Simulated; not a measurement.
## Computed properties of AlAs (F-43m)

From the experimental literature:
- band gap: 3.018 eV (lowest direct gap at Gamma; 300 K; literature value quoted in the paper's theory part as model input; room temperature, no uncertainty given; direct gap, not the fundamental indirect gap; quoted in “Simultaneous Measurement of Mid-Infrared Refractive Indices in Thin-Film Heterostructures: Methodology and Results for GaAs/AlGaAs”, 2023, arxiv:2301.08293)
- Raman mode: about 363 cm⁻¹ (TO; Raman; Literature value quoted in the introduction; quoted in “Strain evolution and confinement effect in InAs/AlAs short-period superlattices studied by Raman spectroscopy”, 2023, pmc:9812983)
- Raman mode: about 400 cm⁻¹ (LO; Raman; Rounded literature value quoted in the introduction; quoted in “Strain evolution and confinement effect in InAs/AlAs short-period superlattices studied by Raman spectroscopy”, 2023, pmc:9812983)

The calculated numbers come from a PAW code. Calculated for a static, non-magnetic cell.

The cell is a 2-atom cell of AlAs started from a crystallographic database; cell and atoms were relaxed with r2SCAN. It is cubic, F-43m (No. 216); a = 5.678 Å in the conventional setting, 22.88 Å³ an atom. Al is surrounded by 4 As at 2.46 Å; As is surrounded by 4 Al at 2.46 Å.

```
Al As
1.0
     0.00000    2.83893    2.83893
     2.83893    0.00000    2.83893
     2.83893    2.83893    0.00000
Al As
1 1
Direct
  0.00000 0.00000 0.00000
  0.25000 0.25000 0.25000
```

Relaxed lattice by functional, symmetry kept:

| functional | k mesh | a (Å) | volume (Å³/atom) |
| --- | --- | --- | --- |
| PBE | 8×8×8 | 5.728 | 23.49 |
| r2SCAN | 8×8×8 | 5.678 | 22.88 |
| PBEsol | 8×8×8 | 5.675 | 22.84 |
| LDA | 8×8×8 | 5.629 | 22.29 |
| HSE06 | 6×6×6 | 5.682 | 22.94 |

Band edges at fixed r2SCAN geometry:

| level | k mesh | gap (eV) | kind | edges | least direct gap (eV) |
| --- | --- | --- | --- | --- | --- |
| LDA | 8×8×8 | 1.37 | indirect | Γ → X | 1.78 |
| PBE | 8×8×8 | 1.46 | indirect | Γ → X | 1.98 |
| PBE+SOC | 8×8×8 | 1.36 | indirect | Γ → X | 1.89 |
| r2SCAN | 8×8×8 | 1.81 | indirect | Γ → X | 2.63 |
| r2SCANh | 6×6×6 | 2.26 | indirect | Γ → X | 3.11 |
| HSE06 | 6×6×6 | 2.09 | indirect | Γ → X | 2.88 |
| HSE06+SOC | 4×4×4 | 2.00 | indirect | Γ → X | 2.81 |
| DDH-PBE0 | 6×6×6 | 2.00 | indirect | Γ → X | 2.62 |
| PBE0 | 6×6×6 | 2.75 | indirect | Γ → X | 3.51 |
| Hartree-Fock | 6×6×6 | 7.39 | indirect | Γ → X | 9.00 |

PBE: smearing of 0.02 eV; the others have fixed occupations.
Wave cutoffs: 420 eV, 500 eV (r2SCAN, r2SCANh).

The HSE06 gap is indirect, 2.09 eV (Γ to X), below the direct gap of 2.88 eV at Γ. Spin-orbit coupling changes the PBE gap by -0.10 eV, to 1.36 eV; at Γ the threefold valence level splits into a fourfold and a twofold level 0.30 eV apart, the fourfold one on top.

r2SCAN covers 56 % of the step from PBE to HSE06, while HSE06 needs about 23 times r2SCAN's cost (on a coarser mesh). Among these functionals the gap stays indirect.

r2SCAN (ground state on 6×6×6): The clamped-ion dielectric constant comes out as 8.21 in all directions. Born charges, averaged over directions: Al +2.17, As -2.17 e. PBE (ground state on 6×6×6): The clamped-ion dielectric constant comes out as 9.34 in all directions. Born charges, averaged over directions: Al +2.14, As -2.14 e.

On the PBEsol cell (a = 5.675 Å), with PBEsol: The optical mode at Γ lies at 353 cm⁻¹ without the longitudinal term. With the long-range field the highest mode reaches 389 cm⁻¹. By the program's warning the force constants, and with them frequencies and ε⁰, aren't converged on this mesh. The electronic dielectric tensor ε∞ is 9.52 in all directions. With the ions relaxed, ε⁰ is 11.5 in all directions. Born charges, averaged over directions: Al +2.16, As -2.16 e.

Set against measured values:
- Direct gap, measured 3.018 eV: LDA 1.78 (-1.24), PBE 1.98 (-1.04), PBE+SOC 1.89 (-1.13), r2SCAN 2.63 (-0.39), r2SCANh 3.11 (+0.09), HSE06 2.88 (-0.14), HSE06+SOC 2.81 (-0.21), DDH-PBE0 2.62 (-0.40), PBE0 3.51 (+0.49), Hartree-Fock 9.00 (+5.98) eV.
- Raman mode at 363 cm⁻¹ (TO): the nearest PBEsol mode at Γ lies at 353 cm⁻¹ (-2.7 %).
- Raman mode at 400 cm⁻¹ (LO): the nearest PBEsol mode at Γ, with the long-range field, lies at 389 cm⁻¹ (-2.8 %).
Measured gaps include zero-point and thermal shifts, optical ones also the exciton binding, and spin-orbit coupling, which only the levels marked +SOC hold. Reports marked as nanostructured, strained, doped, implanted or mixed samples, and transport gaps, were set aside. Modes are paired by degeneracy and infrared activity, where the label gives them, and frequency; they are harmonic.

The meshes of the hybrids are coarse, so their gaps aren't converged to the digits shown.

Run times: 18 timed runs behind this took 1.2 to 81 s of wall time each (median 14 s), on 2 threads (processor not recorded). Among them: LDA single point (2 atoms), 1.2 s; r2SCAN single point (2 atoms), 2.5 s; LDA relaxation (2 atoms), 4 s; PBEsol phonon run, 15 s; PBE0 single point (2 atoms), 55 s; r2SCANh single point (2 atoms), 65 s. Launch command: `dft run input.yaml --threads 2 --pin off --max-ram 2211MiB --backend cpu --events-out ev --progress --plain --runs-dir out`. The times give a sense of scale, and aren't a controlled comparison. The program was a development build.
